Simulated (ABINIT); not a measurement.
# HfTe2 (P-3m1) in ABINIT: settings compared, part 2 of 2

ABINIT 10.8.3 (patched build). The steps go on from the part before.

**3. Single point, r2SCAN**

Contents of run.abi:

```
pp_dirpath "./"
pseudos "Hf.GGA_PBE-JTH.xml, Te.GGA_PBE-JTH.xml"

acell 3*1.0
rprim
     7.5445428678     0.0000000000     0.0000000000
    -3.7722714340     6.5337657835     0.0000000000
     0.0000000000     0.0000000000    13.2892395309
ntypat 2
znucl 72 52
natom 3
typat 1 2 2
xcart
     0.0000000000     0.0000000000     0.0000000000
     1.9962000763     1.1525066512     5.2932548408
    -0.0000000002     2.3050133028     1.7391078692 Angstrom

ecut 544.227725 eV
pawecutdg 40.0

kptopt 1
ngkpt 5 5 2
nshiftk 1
shiftk 0.0 0.0 0.0

ixc -497498
usekden 1
pawxcdev 0

nband 16
occopt 3
tsmear 0.00183747

nstep 100
tolvrs 1.0e-7

iomode 3
prtwf 0
prtden 0
prteig 0
prtebands 0
enunit 2
```

Potentials or basis: JTH PAW PBE v2.0.

Started as:

```console
> abinit run.abi > log 2>&1
```

run.abo:

```text
.Version 10.8.3 of ABINIT
 Symmetries : space group P-3 m 1 (#164); Bravais hP (primitive hexag.)
================================================================================
 Values of the parameters that define the memory need of the present run
     intxc =       0    ionmov =       0      iscf =      17    lmnmax =      18
     lnmax =       6     mgfft =      54  mpssoang =       3    mqgrid =    3784
     natom =       3  nloc_mem =       2    nspden =       1   nspinor =       1
    nsppol =       1      nsym =      12    n1xccc =       1    ntypat =       2
    occopt =       3   xclevel =       2
       mpw =        2807          nfft =       55296          nkpt =          10
 PAW method is used; the additional fine FFT grid is defined by:
   mgfftf=        80    nfftf =    162000
================================================================================
================================================================================

--------------------------------------------------------------------------------
------------- Echo of variables that govern the present computation ------------
--------------------------------------------------------------------------------
 -outvars: echo values of preprocessed input variables --------
            acell      1.0000000000E+00  1.0000000000E+00  1.0000000000E+00 Bohr
              amu      1.78490000E+02  1.27600000E+02
             ecut      2.00000000E+01 Hartree
           enunit           2
              ixc     -497498
         kptrlatt        5    0    0      0    5    0      0    0    2
          kptrlen      2.65784791E+01
            natom           3
            nband          16
            ngfft          32      32      54
          ngfftdg          45      45      80
             nkpt          10
            nstep         100
             nsym          12
           ntypat           2
           occopt           3
        pawecutdg      4.00000000E+01 Hartree
         pawxcdev           0
           prtden           0
        prtebands           0
           prteig           0
          prtkden           1
            prtwf           0
            rprim      7.5445428678E+00  0.0000000000E+00  0.0000000000E+00
                      -3.7722714340E+00  6.5337657835E+00  0.0000000000E+00
                       0.0000000000E+00  0.0000000000E+00  1.3289239531E+01
          spgroup         164
[... 182 lines left out ...]

 Fermi (or HOMO) energy (eV) =  -5.78427   Average Vxc (eV)=  -9.72136
 Eigenvalues (   eV  ) for nkpt=  10  k points:
 kpt#   1, nband= 16, wtk=  0.02000, kpt=  0.0000  0.0000  0.0000 (reduced coord)
 -70.98236  -38.85567  -38.84426  -38.84426  -18.50947  -17.15911  -11.06470   -8.32644
  -8.32644   -6.26315   -5.71913   -5.71913   -4.88546   -4.88546   -4.85060   -1.76643
 prteigrs : prtvol=0 or 1, do not print more k-points.

--- !EnergyTerms
iteration_state     : {dtset: 1, }
comment             : Components of total free energy in Hartree
kinetic             :  1.00984582852029E+01
hartree             :  1.78225524674789E+01
xc                  : -1.62136425099762E+01
Ewald energy        : -4.19162367293163E+01
psp_core            :  1.14730161673711E+01
local_psp           : -2.46139302194853E+01
PAW spherical_terms :  6.27487689728747E+01
internal            :  1.93989864341498E+01
'-kT*entropy'       : -4.72666559393695E-04
total_energy        :  1.93985137675904E+01
total_energy_eV     :  5.27860450727884E+02
...

--- !EnergyTermsDC
iteration_state     : {dtset: 1, }
comment             : '"Double-counting" decomposition of free energy'
band_energy         : -2.01550763342000E+01
Ewald energy        : -4.19162367293163E+01
psp_core            :  1.14730161673711E+01
xc_dc               : -2.38339392639072E+01
PAW spherical_terms :  9.38313066781906E+01
internal            :  1.93990705181381E+01
'-kT*entropy'       : -4.72666559393695E-04
total_energy_dc     :  1.93985978515787E+01
total_energy_dc_eV  :  5.27862738769766E+02
...

--- !EnergyTermsWithPAWCore
iteration_state     : {dtset: 1, }
comment             : 'Components of total free energy, including PAW core contributions'
Total energy        : -2.86693375958323E+04
Total energy DC     : -2.86693375117483E+04
Total energy (eV)   : -7.80132418736617E+05
Total energy DC (eV): -7.80132416448575E+05
...

 Cartesian components of stress tensor (hartree/bohr^3)
  sigma(1 1)= -2.49121372E-05  sigma(3 2)=  0.00000000E+00
  sigma(2 2)= -2.49121375E-05  sigma(3 1)=  0.00000000E+00
  sigma(3 3)= -2.14556440E-05  sigma(2 1)=  2.67672641E-13

-Cartesian components of stress tensor (GPa)         [Pressure=  6.9904E-01 GPa]
- sigma(1 1)= -7.32940382E-01  sigma(3 2)=  0.00000000E+00
- sigma(2 2)= -7.32940389E-01  sigma(3 1)=  0.00000000E+00
- sigma(3 3)= -6.31246840E-01  sigma(2 1)=  7.87520098E-09

== END DATASET(S) ==============================================================
================================================================================

 -outvars: echo values of variables after computation  --------
            acell      1.0000000000E+00  1.0000000000E+00  1.0000000000E+00 Bohr
           etotal      1.9398597852E+01
            fcart     -0.0000000000E+00 -0.0000000000E+00 -0.0000000000E+00
                       1.1420790981E-27 -6.5937967471E-28 -4.8592196558E-04
                      -1.1420790981E-27  6.5937967471E-28  4.8592196558E-04
            rprim      7.5445428678E+00  0.0000000000E+00  0.0000000000E+00
                      -3.7722714340E+00  6.5337657835E+00  0.0000000000E+00
                       0.0000000000E+00  0.0000000000E+00  1.3289239531E+01
           strten     -2.4912137220E-05 -2.4912137458E-05 -2.1455644007E-05
                       0.0000000000E+00  0.0000000000E+00  2.6767264058E-13
           xangst      0.0000000000E+00  0.0000000000E+00  0.0000000000E+00
                       1.9962000748E+00  1.1525066506E+00  5.2932548384E+00
                      -3.5278400828E-11  2.3050133011E+00  1.7391078668E+00
             xred      0.0000000000E+00  0.0000000000E+00  0.0000000000E+00
                       6.6666666667E-01  3.3333333333E-01  7.5269935017E-01
                       3.3333333333E-01  6.6666666667E-01  2.4730064983E-01
 Calculation completed.
```

What came out:

| Item | Value |
| --- | --- |
| Free energy | 527.8627 eV |
| Pressure | 0.7 GPa |
| Largest force | 0.025 eV/Å |
| Band gap on the k mesh | none (metal or under the smearing width) |
| Valence electrons inside the program's atomic spheres | Hf 9.32; Te 3.19 |

Forces on the atoms (eV/Å):
```
Hf   0.000  0.000  0.000
Te   0.000  0.000 -0.025
Te   0.000  0.000  0.025
```

Levels at points of the mesh, in eV from the Fermi level:
```
           k point  band 10  band 11  band 12  band 13  band 14  band 15
(0.00, 0.00, 0.00)    -0.48     0.07     0.07     0.90     0.90     0.93
(0.00, 0.00, 0.50)    -2.48    -0.06    -0.06     0.88     0.88     1.47
```

Caveat: the k mesh is coarse (spacing up to 0.45 Å⁻¹), so the values aren't converged; totals of a meta-GGA on PAW files have another zero than those of a GGA; the PAW data sets were made with another functional, which shifts forces and pressure a little. The run has no spin-orbit coupling, so splittings on Hf, Te are missing.

**4. Single point, PBE**

Contents of run.abi:

```
pp_dirpath "./"
pseudos "Hf.GGA_PBE-JTH.xml, Te.GGA_PBE-JTH.xml"

acell 3*1.0
rprim
     7.5445428678     0.0000000000     0.0000000000
    -3.7722714340     6.5337657835     0.0000000000
     0.0000000000     0.0000000000    13.2892395309
ntypat 2
znucl 72 52
natom 3
typat 1 2 2
xred
     0.0000000000     0.0000000000     0.0000000000
     0.6666666667     0.3333333333     0.7526993500
     0.3333333333     0.6666666667     0.2473006500

ecut 17.0
pawecutdg 34.0

kptopt 1
ngkpt 3 3 2
nshiftk 1
shiftk 0.0 0.0 0.0

ixc 11

nband 16
occopt 3
tsmear 0.05 eV

nstep 100
tolvrs 1.0e-9

iomode 3
prtwf 0
prtden 0
prteig 0
prtebands 0
enunit 1
```

Started as:

```console
> abinit run.abi > log 2>&1
```

It converged, with:

| Property | Result |
| --- | --- |
| Free energy | -1816.4954 eV |
| Largest force | 0.177 eV/Å |
| Band gap on the k mesh | none (metal or under the smearing width) |
| Valence electrons inside the program's atomic spheres | Hf 9.36; Te 3.19 |

Forces in eV/Å, atoms in the order of the input:
```
Hf   0.000  0.000  0.000
Te   0.000  0.000 -0.177
Te   0.000  0.000  0.177
```

Levels at points of the mesh, in eV from the Fermi level:
```tsv
k point	band 10	band 11	band 12	band 13	band 14	band 15
(0.00, 0.00, 0.00)	-0.40	0.11	0.11	0.73	0.79	0.79
(0.00, 0.00, 0.50)	-2.31	-0.02	-0.02	0.77	0.77	1.20
```

Caveat: the k mesh is coarse (spacing up to 0.61 Å⁻¹), so the values aren't converged; the cutoff is too short for stress, so the log's stress isn't used; this functional lacks dispersion, which binds the layers, so the pressure and a relaxed spacing across them are unreliable.

**5. Single point, PBE**

Contents of run.abi:

```
# Pseudopotentials
pp_dirpath "./"
pseudos "Hf.GGA_PBE-JTH.xml, Te.GGA_PBE-JTH.xml"

# Structure
acell 3.9924001523 3.9924001524 7.03236271 Angstrom
rprim
     1.0000000000     0.0000000000     0.0000000000
    -0.5000000000     0.8660254038     0.0000000000
     0.0000000000     0.0000000000     1.0000000000
ntypat 2
znucl 72 52
natom 3
typat 1 2 2
xred
     0.0000000000     0.0000000000     0.0000000000
     0.6666666667     0.3333333333     0.7526993500
     0.3333333333     0.6666666667     0.2473006500

# Plane-wave basis
ecut 17.0
pawecutdg 34.0

# k points
kptopt 1
ngkpt 5 5 2
nshiftk 1
shiftk 0.0 0.0 0.0

# Exchange and correlation
ixc 11

# Bands and occupations
nband 16
occopt 3
tsmear 0.00183747

# SCF cycle
nstep 100
tolvrs 1.0e-9

# Output
iomode 3
prtwf 0
prteig 0
prtebands 0
enunit 2
prtvol 2
prtden 1
prtvha 1
prtvclmb 1
prtpot 1
```

Started as:

```console
> abinit run.abi > log 2>&1
```

Results (log left out):

| Property | Result |
| --- | --- |
| Free energy | -1816.8218 eV |
| Largest force | 0.229 eV/Å |
| Band gap on the k mesh | none (metal or under the smearing width) |
| Valence electrons inside the program's atomic spheres | Hf 9.35; Te 3.19 |

Forces in eV/Å, atoms in the order of the input:
```
Hf   0.000  0.000  0.000
Te   0.000  0.000 -0.229
Te   0.000  0.000  0.229
```

Levels at points of the mesh, in eV from the Fermi level:
```tsv
k point	band 9	band 10	band 11	band 12	band 13	band 14	band 15	band 16
(0.00, 0.00, 0.00)	-2.24	-0.29	0.23	0.23	0.84	0.87	0.87	3.96
(0.00, 0.00, 0.50)	-2.21	-2.21	0.10	0.10	0.86	0.86	1.32	4.29
```

Caveat: the k mesh is coarse (spacing up to 0.45 Å⁻¹), so the values aren't converged; the cutoff is too short for stress, so the log's stress isn't used; this functional lacks dispersion, which binds the layers, so the pressure and a relaxed spacing across them are unreliable. Spin-orbit coupling is left out, which matters for the levels of Hf, Te.

**6. Summary**

| level | k mesh | cutoff (eV) | fine-grid cutoff | mesh quality | gap on the mesh (eV) | largest force (eV/Å) |
| --- | --- | --- | --- | --- | --- | --- |
| PBEsol | 10 × 10 × 5 | 463 | 925.187 eV | not flagged | none | 0.01 |
| r2SCAN | 5 × 5 × 2 | 544 | 1088.46 eV | coarse | none | 0.02 |
| PBE | 3 × 3 × 2 | 463 | 925.187 eV | coarse | none | 0.18 |
| PBE | 5 × 5 × 2 | 463 | 925.187 eV | coarse | none | 0.23 |

Alike in all rows: task single point; potentials or basis JTH PAW PBE v2.0; no spin polarisation; cell as given; smearing fermi-dirac 0.05 eV.

Caveats: some runs use coarse meshes; this functional lacks dispersion, which binds the layers, so the pressure and a relaxed spacing across them are unreliable (some runs); the PAW data sets were made with another functional, which shifts forces and pressure a little (some runs); totals of a meta-GGA on PAW files have another zero than those of a GGA (some runs).

Total energies depend on the potentials used, so only differences within one code and one set of settings carry meaning.
